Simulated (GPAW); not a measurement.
Crystal: LiO.

```xyz
2
Lattice="2.6716 0.0000 0.0000 0.0000 2.6716 0.0000 0.0000 0.0000 2.1319" Properties=species:S:1:pos:R:3 pbc="T T T"
O     1.3358    1.3358    1.0659
Li    0.0000    0.0000    0.0000
```

The cell comes from a database or a generator and needn't be the stable form of this composition.

Base run:

| Quantity | Value |
| --- | --- |
| Program | GPAW 26.7.0 |
| Functional | revPBE |
| Potentials or basis | the program's PAW data sets (release 1.2.1) made for this functional |
| Cutoff | 800 eV |
| Basis | pw |
| k mesh | 10 × 10 × 12 |
| Occupations | fermi-dirac, width 0.05 eV |
| Spin | no spin polarisation |

Its results: pressure 3.8 GPa.

Task: The run is repeated on the same cell with these changes: functional from revPBE to LDA. What comes out?

Result: Pressure -8.7 GPa.

LDA binds more tightly than revPBE, so the same cell stands under less pressure.

Caveats: an odd number of electrons without spin polarisation forces a metal; a magnetic or distorted state may lie lower.

Wall time of the runs with 2 atoms in the input: LDA band structure, 14 s; revPBE band structure, 15 s. They ran on one thread of Intel Xeon 6975P-C (Granite Rapids). Each time covers all that its run computed. The hosts were shared with other jobs.
